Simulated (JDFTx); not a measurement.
The system is ThP.

```
Th P
1.0
     0.00000    2.91200    2.91200
     2.91200    0.00000    2.91200
     2.91200    2.91200    0.00000
Th P
1 1
Direct
  0.50000 0.50000 0.50000
  0.00000 0.00000 0.00000
```

```yaml
Program: JDFTx 1.7.0 (patched build)
Task: single point
Functional: PBE
Potentials_or_basis: unnamed-code-NC-SR-PBE (Th) + PseudoDojo-SR-PBE-0.5-standard (P)
Cutoff: 952 eV
Density_cutoff: 7619 eV
k_mesh: 8 × 8 × 8
Occupations: fermi-dirac, width 0.05 eV
Spin: no spin polarisation
```

On this cell: pressure 2.1 GPa; largest force zero by symmetry; band gap on the k mesh none (metal or under the smearing width).

The same run follows on a disturbed copy (atoms moved at random, drawn with an rms of 0.05 Å):

```xyz
2
Lattice="0.0000 2.9120 2.9120 2.9120 0.0000 2.9120 2.9120 2.9120 0.0000" Properties=species:S:1:pos:R:3 pbc="T T T"
Th    2.9526    2.8918    2.9385
P     0.0550    0.0338    0.0083
```

Problem. What changes?

Solution. The energy (extrapolated to zero smearing) moves by +7.1 meV/atom; pressure 2.2 GPa; largest force 0.479 eV/Å; band gap on the k mesh none (metal or under the smearing width).

Forces in eV/Å, atoms in the order of the input:
```
Th   0.117  0.441 -0.147
P   -0.117 -0.441  0.147
```

Stress tensor (GPa, compression positive):
```
 2.15 -0.03  0.01
-0.03  2.43  0.04
 0.01  0.04  2.16
```

Caveats: spin-orbit coupling is left out, which moves the levels of the heavy elements.

Timing: of two timed runs behind this (PBE single point; inputs of 2 atoms), the shorter took 2.3 min of wall time and the longer 21 min, on one thread of Intel Xeon 6975P-C (Granite Rapids). Launch command: `jdftx -c 1 -i ThP.in -o ThP.out`. The hosts were shared with other jobs, which can slow a run.
